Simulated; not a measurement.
## WC under changes of volume

One of the cells (10.542 Å³/atom); the others are scaled copies at fixed shape and fractional positions:

```xyz
2
Lattice="0.0000 2.1927 2.1927 2.1927 0.0000 2.1927 2.1927 2.1927 0.0000" Properties=species:S:1:pos:R:3 pbc="T T T"
W     0.0000    0.0000    0.0000
C     2.1927    2.1927    2.1927
```

Measurements of this composition are mostly on another form, of space group No. 187.

| Item | Value |
| --- | --- |
| Program | unnamed code |
| Functional | r2SCAN |
| Potentials or basis | all-electron LAPW, scalar-relativistic |
| Cutoff | 336 eV (chosen from the basis error) |
| Basis error allowed | 0.001 eV/atom |
| k mesh | 10 × 10 × 10 |
| Occupations | fermi-dirac, width 0.05 eV |
| Spin | no spin polarisation |

| volume (Å³/atom) | energy over the lowest point (meV/atom) | pressure (GPa) |
| --- | --- | --- |
| 9.910 | ? | ? |
| 10.120 | 8.29 | 10.6 |
| 10.331 | 0.00 | 2.2 |
| 10.542 | 2.17 | -5.3 |
| 10.753 | 13.77 | -12.1 |
| 10.964 | 33.82 | -18.2 |
| 11.175 | 61.48 | -23.7 |

Task: What does the run at 9.910 Å³/atom give?

Result: Energy over the lowest point 28.24 meV/atom; pressure 20.0 GPa.

Worked out: A Birch-Murnaghan fit of order 3 (a polynomial in V^(-2/3)) to the other rows has its minimum at 10.39 Å³/atom with B0 = V·E''(V) = 380 GPa and B' = 4.3. It gives 28.12 meV/atom at 9.910 Å³/atom, against the run's 28.24, and -dE/dV = 19.9 GPa, against 20.0.

Energies are extrapolated to zero smearing.

Time and hardware: 7 timed runs behind this (r2SCAN single point; inputs of 2 atoms) needed 23 to 29 s of wall time each (median 25 s), on one thread of AMD EPYC 7R43 (Zen 3). Launch command: `dft run input.yaml --threads 1 --pin off --max-ram 3072MiB --backend cpu --events-out ev --progress --plain --runs-dir out`. The hosts were shared, so the times are rough. The program was a development build.
